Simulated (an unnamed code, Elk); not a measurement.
**Code against code: BaZn (Pm-3m)**

```
CELL_PARAMETERS angstrom
4.07851 0.00000 0.00000
0.00000 4.07851 0.00000
0.00000 0.00000 4.07851
ATOMIC_POSITIONS crystal
Ba 0.00000 0.00000 0.00000
Zn 0.50000 0.50000 0.50000
```

Cell and positions are as listed in the database, not relaxed. Both programs use PBEsol, scalar-relativistic bands, a 8×8×8 mesh for the density and a 12×12×12 mesh for the levels. Elk 11.2.3 with local patches: APW+lo, RKmax 7.5, extra and conduction local orbitals on the fine mesh. The unnamed code: LAPW with a basis error target of 1 meV/atom.

Q: How do the interband spectra along x compare, as means of ε₂ over windows of 3 eV (independent particles; Gaussian lines of σ = 0.15 eV in the unnamed code, Lorentzian lines of half width 0.11 eV in Elk)?

A: 

| window (eV) | Elk | unnamed code | unnamed code/Elk |
| --- | --- | --- | --- |
| 3 to 6 | 3.77 | 3.81 | 1.01 |
| 6 to 9 | 1.03 | 0.98 | 0.95 |
| 9 to 12 | 0.36 | 0.32 | 0.91 |
| 12 to 15 | 1.08 | 1.08 | 1.00 |
| 15 to 18 | 1.63 | 1.68 | 1.03 |

Lorentzian tails move some weight between windows, most of all next to a gap or a strong peak.

Q: And the Drude plasma energy along x?

A: Elk's sum at the mesh points (smearing 0.11 eV) gives 4.90 eV, the unnamed code's at the mesh points (smearing 0.054 eV) 5.36 eV, and a sum over the unnamed code's slopes with each state quadratic over its cell 4.94 eV. Sums at mesh points hang on mesh and smearing, so their spread is mostly sampling and not basis.

Known limits: filled d bands lie too high at this level, so their transitions start too early; these sums move with the mesh, by several per cent and more for small sheets.

Wall times with 2 atoms in the input: PBEsol band structure in the unnamed code, 36 s, on one thread of Intel Xeon 6975P-C (Granite Rapids). The hosts were shared with other jobs. The unnamed code was a development build.
